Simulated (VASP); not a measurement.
Al2Ru: equation of state with PBE

Crystal: Al2Ru.

```
Ru Al
1.0
    -1.56042    1.56042    4.22181
     1.56042   -1.56042    4.22181
     1.56042    1.56042   -4.22181
Ru Al
1 2
Direct
  0.00000 0.00000 0.00000
  0.34080 0.34080 0.00000
  0.65920 0.65920 0.00000
```

The cell comes from a database or a generator and needn't be the stable form of this composition.

| Quantity | Value |
| --- | --- |
| Program | VASP 6.6.1 |
| Task | equation of state |
| Functional | PBE |
| Potentials or basis | VASP PAW PBE potentials, release 64 (Ru_pv, Al) |
| Cutoff | 520 eV |
| k mesh | 12 × 12 × 12 |
| Occupations | fermi-dirac, width 0.05 eV |
| Spin | no spin polarisation |

| Item | Value |
| --- | --- |
| Equilibrium volume | 14.01 Å³/atom |
| Bulk modulus at fixed shape and positions | 172 GPa |
| Pressure derivative of the bulk modulus | 4.4 |

Energy against volume, from the lowest point:
```csv
volume (Å³/atom),energy (meV/atom)
12.884,56.51
13.158,31.18
13.432,13.84
13.706,3.69
13.980,0.00
14.255,2.13
14.529,9.49
```

All runs of the series together: 27 min on 1 thread of Intel(R) Xeon(R) Platinum 8375C CPU @ 2.90GHz (Ice Lake), with other jobs on the host.

Caveat: the cell was scaled at fixed shape and fractional positions, which overstates the stiffness of a crystal with free parameters, most of all of layers and chains.
